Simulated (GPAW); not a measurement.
# Ru (P6_3/mmc) in GPAW: settings compared

Aim: see how the results for Ru move with the level of theory and the settings. Levels: PBEsol, M06-L, PBEint, PBE. Tasks: relaxation of cell and atoms, single point.

Everything below comes from runs of GPAW 26.7.0. Logs are shortened: lines on timing, memory, paths and dates and some standing lists are left out, and cuts for length are marked. The log counts tension as positive stress, the text compression.

### Step 1. The crystal as given

Symmetry: P6_3/mmc, No. 194, hexagonal system. Conventional cell: a = 2.706 Å, b = 2.706 Å, c = 4.282 Å, α = 90.00°, β = 90.00°, γ = 120.00°. Ru (site symmetry -6m2) has 12 Ru at 2.65 to 2.71 Å as nearest neighbours.

### Step 2. Relaxation of cell and atoms, PBEsol, target pressure 30 GPa, at which the enthalpy is minimised

run.py

```python
from ase import Atoms
from ase.filters import FrechetCellFilter
from ase.io import write
from ase.optimize import BFGS
from ase.units import GPa
from gpaw import GPAW, PW, setup_paths

setup_paths.insert(0, '.')

atoms = Atoms(['Ru', 'Ru'],
              cell=[[2.7058, 0.0, 0.0],
                    [-1.3529, 2.3432915376, 0.0],
                    [0.0, 0.0, 4.2819]],
              scaled_positions=[[0.6666666667, 0.3333333333, 0.75],
                                [0.3333333333, 0.6666666667, 0.25]],
              pbc=True)

calc = GPAW(mode=PW(600),
            xc='PBEsol',
            kpts={'size': (8, 8, 5), 'gamma': True},
            occupations={'name': 'fermi-dirac', 'width': 0.05},
            nbands=29,
            convergence={'density': 1e-05, 'forces': 0.0001},
            maxiter=150,
            txt='gpaw.txt')
atoms.calc = calc
opt = BFGS(FrechetCellFilter(atoms, scalar_pressure=30 * GPa), trajectory='relax.traj', logfile='-')
done = opt.run(fmax=0.02, steps=60)
calc.write('gs.gpw')
write('result.traj', atoms)
print('Converged:', done)
print('Cell:', atoms.cell.cellpar().round(4))
print('Volume:', round(atoms.get_volume(), 4))
print(atoms.get_scaled_positions().round(5))
```

Potentials or basis: PAW data sets generated in the run's folder for this functional, pw.

On the command line:

```
$ gpaw-setup -f PBEsol Ru
$ OMP_NUM_THREADS=1 python run.py
```

gpaw.txt:

```text
__  _  _
 | _ |_)|_||  |
 |__||  | ||/\| - 26.7.0

Input parameters:
  mode=PW(ecut=600.0),
  convergence={'density': 1e-05, 'forces': 0.0001},
  kpts=MonkhorstPack(size=(8, 8, 5), gamma=True),
  maxiter=150,
  nbands=29,
  occupations=Occupations(name='fermi-dirac', width=0.05),
  xc=XC(name='PBEsol')

Diagonalizing LCAO Hamiltonian
Converting LCAO to pw mode

          Ru

        Ru

Atoms  # Å, Bohr magnetons
|   | symbol |         x |        y |        z |    initial magnetic moments |
|---|--------|-----------|----------|----------|-----------------------------|
| 0 |     Ru |  1.352900 | 0.781097 | 3.211425 | ( 0.0000,  0.0000,  0.0000) |
| 1 |     Ru | -0.000000 | 1.562194 | 1.070475 | ( 0.0000,  0.0000,  0.0000) |

Unit cell  # Å
| periodic |         x |        y |        z |  lengths |     angles |
|----------|-----------|----------|----------|----------|------------|
|      yes |  2.705800 | 0.000000 | 0.000000 | 2.705800 |  90.000000 |
|      yes | -1.352900 | 2.343292 | 0.000000 | 2.705800 |  90.000000 |
|      yes |  0.000000 | 0.000000 | 4.281900 | 4.281900 | 120.000000 |

Number of symmetries: 12
Symmetry operations  # r_c * U_cc + t_c -> r_c
|    | kind |            matrix            |
|----|------|------------------------------|
|  0 |  σ   |  1, 1, 0,  0,-1, 0,  0, 0, 1 |
|  1 |  S6  |  1, 1, 0, -1, 0, 0,  0, 0,-1 |
|  2 |  E   |  1, 0, 0,  0, 1, 0,  0, 0, 1 |
|  3 |  C2  |  1, 0, 0, -1,-1, 0,  0, 0,-1 |
|  4 |  C2  |  0, 1, 0,  1, 0, 0,  0, 0,-1 |
|  5 |  C3  |  0, 1, 0, -1,-1, 0,  0, 0, 1 |
|  6 |  S6  |  0,-1, 0,  1, 1, 0,  0, 0,-1 |
|  7 |  σ   |  0,-1, 0, -1, 0, 0,  0, 0, 1 |
|  8 |  σ   | -1, 0, 0,  1, 1, 0,  0, 0, 1 |
|  9 |  i   | -1, 0, 0,  0,-1, 0,  0, 0,-1 |
| 10 |  C3  | -1,-1, 0,  1, 0, 0,  0, 0, 1 |
| 11 |  C2  | -1,-1, 0,  0, 1, 0,  0, 0,-1 |
[... 184 lines left out ...]
          Ru

        Ru

Atoms  # Å, Bohr magnetons
|   | symbol |         x |        y |        z |    initial magnetic moments |
|---|--------|-----------|----------|----------|-----------------------------|
| 0 |     Ru |  1.322873 | 0.763761 | 3.138008 | ( 0.0000,  0.0000,  0.0000) |
| 1 |     Ru | -0.000000 | 1.527522 | 1.046003 | ( 0.0000,  0.0000,  0.0000) |

Unit cell  # Å
| periodic |         x |        y |        z |  lengths |     angles |
|----------|-----------|----------|----------|----------|------------|
|      yes |  2.645746 | 0.000000 | 0.000000 | 2.645746 |  90.000000 |
|      yes | -1.322873 | 2.291283 | 0.000000 | 2.645746 |  90.000000 |
|      yes | -0.000000 | 0.000000 | 4.184012 | 4.184012 | 120.000000 |

Number of symmetries: 12
Symmetry operations  # r_c * U_cc + t_c -> r_c
|    | kind |            matrix            |
|----|------|------------------------------|
|  0 |  σ   |  1, 1, 0,  0,-1, 0,  0, 0, 1 |
|  1 |  S6  |  1, 1, 0, -1, 0, 0,  0, 0,-1 |
|  2 |  E   |  1, 0, 0,  0, 1, 0,  0, 0, 1 |
|  3 |  C2  |  1, 0, 0, -1,-1, 0,  0, 0,-1 |
|  4 |  C2  |  0, 1, 0,  1, 0, 0,  0, 0,-1 |
|  5 |  C3  |  0, 1, 0, -1,-1, 0,  0, 0, 1 |
|  6 |  S6  |  0,-1, 0,  1, 1, 0,  0, 0,-1 |
|  7 |  σ   |  0,-1, 0, -1, 0, 0,  0, 0, 1 |
|  8 |  σ   | -1, 0, 0,  1, 1, 0,  0, 0, 1 |
|  9 |  i   | -1, 0, 0,  0,-1, 0,  0, 0,-1 |
| 10 |  C3  | -1,-1, 0,  1, 0, 0,  0, 0, 1 |
| 11 |  C2  | -1,-1, 0,  0, 1, 0,  0, 0,-1 |
[... 110 lines left out ...]
SCF iterations
|iter     | |      energy | eigst |  dens |force |
|---------|-|-------------|-------|-------|------|
|iter:   1| |  -21.127280 | -1.00 |       |      |
|iter:   2| |  -21.045162 | -3.62 | -1.40 |      |
|iter:   3| |  -20.765296 | -2.33 | -1.46 |      |
|iter:   4| |  -20.777030 | -4.14 | -2.44 |      |
|iter:   5| |  -20.782708 | -4.23 | -2.64 |      |
|iter:   6| |  -20.782748c| -6.78 | -3.67 |      |
|iter:   7| |  -20.782754c| -6.99 | -3.84 |      |
|iter:   8| |  -20.782754c| -8.41c| -5.16c|      |
|iter:   9| |  -20.782754c| -8.65c| -5.51c|-3.73 |
|iter:  10| |  -20.782754c| -9.82c| -6.53c|-3.82 |
|iter:  11| |  -20.782754c|-10.87c| -6.97c|-4.41c|

Converged in 11 steps
Energy contributions relative to reference atoms: (reference = -246364.077492)

Energy contributions:
  Kinetic:           4.583667
  Coulomb:          -9.567134
  Zero:             -0.473350
  External:          0.000000
  Xc:              -15.321411
  Entropy:          -0.009050
  Spinorbit:         0.000000
  ----------------------------
  Free energy:     -20.787279
  Extrapolated:    -20.782754

dipole moment: (0.000000, 0.000000, 0.000001)  # |e|*Ang

Fermi level: 14.619
Eigenvalues  # (at kpt = [0.000, 0.000, 0.000])
| band index |      eig [eV] | occ [0-2] |
|------------|---------------|-----------|
|          0 |       -58.576 |     2.000 |
|        ... |               |           |
|          9 |         7.889 |     2.000 |
|         10 |        11.746 |     2.000 |
|         11 |        11.746 |     2.000 |
|         12 |        11.949 |     2.000 |
|         13 |        12.509 |     2.000 |
|         14 |        12.509 |     2.000 |
[... 174 lines left out ...]
SCF iterations
|iter     | |      energy | eigst |  dens |force |
|---------|-|-------------|-------|-------|------|
|iter:   1| |  -20.731587 | -1.63 |       |      |
|iter:   2| |  -20.714844 | -4.31 | -1.75 |      |
|iter:   3| |  -20.658875 | -3.07 | -1.80 |      |
|iter:   4| |  -20.661411 | -4.83 | -2.77 |      |
|iter:   5| |  -20.662641c| -4.90 | -2.98 |      |
|iter:   6| |  -20.662649c| -7.39 | -3.90 |      |
|iter:   7| |  -20.662650c| -7.62c| -4.16 |      |
|iter:   8| |  -20.662650c| -8.91c| -5.41c|      |
|iter:   9| |  -20.662650c| -9.54c| -5.95c|-3.89 |
|iter:  10| |  -20.662650c|-10.46c| -6.86c|-4.12c|

Converged in 10 steps
Energy contributions relative to reference atoms: (reference = -246364.077492)

Energy contributions:
  Kinetic:          12.790955
  Coulomb:         -16.202601
  Zero:             -0.528427
  External:          0.000000
  Xc:              -16.718104
  Entropy:          -0.008945
  Spinorbit:         0.000000
  ----------------------------
  Free energy:     -20.667123
  Extrapolated:    -20.662650

dipole moment: (0.000000, 0.000000, 0.000001)  # |e|*Ang

Fermi level: 15.266
Eigenvalues  # (at kpt = [0.000, 0.000, 0.000])
| band index |      eig [eV] | occ [0-2] |
|------------|---------------|-----------|
|          0 |       -58.014 |     2.000 |
|        ... |               |           |
|          9 |         8.260 |     2.000 |
|         10 |        12.241 |     2.000 |
|         11 |        12.241 |     2.000 |
|         12 |        12.452 |     2.000 |
|         13 |        13.043 |     2.000 |
|         14 |        13.043 |     2.000 |
[... 13 lines left out ...]
No gap
No difference between direct/indirect transitions

Stress tensor  # eV/Ang^3
|         x |         y |         z |
|-----------|-----------|-----------|
| -0.194953 | -0.000000 |  0.000000 |
| -0.000000 | -0.194953 |  0.000000 |
|  0.000000 |  0.000000 | -0.201928 |

Forces  # eV/Ang
|        x |        y |        z |
|----------|----------|----------|
|  0.00000 | -0.00000 | -0.00000 |  # Ru   0
| -0.00000 |  0.00000 |  0.00000 |  # Ru   1

Interpolating wave functions to new cell

          Ru

        Ru

Atoms  # Å, Bohr magnetons
|   | symbol |         x |        y |        z |    initial magnetic moments |
|---|--------|-----------|----------|----------|-----------------------------|
| 0 |     Ru |  1.310173 | 0.756429 | 3.111108 | ( 0.0000,  0.0000,  0.0000) |
| 1 |     Ru | -0.000000 | 1.512858 | 1.037036 | ( 0.0000,  0.0000,  0.0000) |

Unit cell  # Å
| periodic |         x |         y |         z |  lengths |     angles |
|----------|-----------|-----------|-----------|----------|------------|
|      yes |  2.620346 |  0.000000 | -0.000000 | 2.620346 |  90.000000 |
|      yes | -1.310173 |  2.269286 | -0.000000 | 2.620346 |  90.000000 |
|      yes | -0.000000 | -0.000000 |  4.148144 | 4.148144 | 120.000000 |
[... 334 lines left out ...]
convergence criteria:
- Maximum integral of absolute [dens]ity change: 1e-05 electrons / valence electron
- Maximum change in the atomic [forces] across last 2 cycles: 0.0001 eV/Ang OR
Maximum error relative to the maximum force is below inf
- Maximum [total energy] change in last 3 cyles: 0.0005 eV / valence electron
- Maximum integral of absolute [eigenst]ate change: 4e-08 eV^2 / valence electron
maximum number of iterations: 150

SCF iterations
|iter     | |      energy | eigst |  dens |force |
|---------|-|-------------|-------|-------|------|
|iter:   1| |  -20.678940 | -4.53 |       |      |
|iter:   2| |  -20.678939 | -7.93c| -3.83 |      |
|iter:   3| |  -20.678935c| -7.04 | -3.86 |      |
|iter:   4| |  -20.678935c| -7.63c| -4.54 |      |
|iter:   5| |  -20.678935c| -8.52c| -5.08c|      |
|iter:   6| |  -20.678935c| -9.49c| -5.94c|-5.22c|

Converged in 6 steps
Energy contributions relative to reference atoms: (reference = -246364.077492)

Energy contributions:
  Kinetic:          11.855834
  Coulomb:         -15.447080
  Zero:             -0.521829
  External:          0.000000
  Xc:              -16.561356
  Entropy:          -0.009007
  Spinorbit:         0.000000
  ----------------------------
  Free energy:     -20.683438
  Extrapolated:    -20.678935
[... 28 lines left out ...]
No gap
No difference between direct/indirect transitions

Stress tensor  # eV/Ang^3
|         x |         y |         z |
|-----------|-----------|-----------|
| -0.186056 | -0.000000 |  0.000000 |
| -0.000000 | -0.186056 | -0.000000 |
|  0.000000 | -0.000000 | -0.188771 |

Forces  # eV/Ang
|       x |        y |        z |
|---------|----------|----------|
| 0.00000 |  0.00000 |  0.00000 |  # Ru   0
| 0.00000 | -0.00000 | -0.00000 |  # Ru   1

# Writing to gs.gpw (mode='')
```

It took 64 s on 1 thread of Arm Neoverse V2, shared host; peak memory 0.21 GiB.

What came out:

```
Free energy                                            : -20.6834 eV
Relaxed volume                                         : 12.33 Å³/atom
Relaxed cell                                           : a = 2.620 Å, b = 2.620 Å, c = 4.149 Å, α = 90.00°, β = 90.00°, γ = 120.00°
Space group after relaxing (to 0.05 Å)                 : P6_3/mmc (No. 194)
Energy change on relaxing (the enthalpy is what falls) : +76.8 meV/atom
Ionic steps                                            : 5
Pressure after relaxing                                : 30.0 GPa
Band gap on the k mesh                                 : none (metal or under the smearing width)
```

The path:
| step | energy change (eV) | largest force (eV/Å) | pressure (GPa) | volume (Å³) |
| --- | --- | --- | --- | --- |
| 1 | 0.0000 | 0.0000 | -7.46 | 27.15 |
| 2 | 0.0498 | 0.0000 | 17.37 | 25.36 |
| 3 | 0.1699 | 0.0000 | 31.61 | 24.58 |
| 4 | 0.1536 | 0.0000 | 29.96 | 24.67 |
| 5 | 0.1536 | 0.0000 | 29.95 | 24.67 |

Final structure:
```
CELL_PARAMETERS angstrom
2.61998 0.00000 0.00000
-1.30999 2.26897 0.00000
0.00000 0.00000 4.14925
ATOMIC_POSITIONS crystal
Ru 0.66667 0.33333 0.75000
Ru 0.33333 0.66667 0.25000
```

Caveat: the real-space grid changes only in steps as the cell moves.

(Continued in part 2 of 3.)
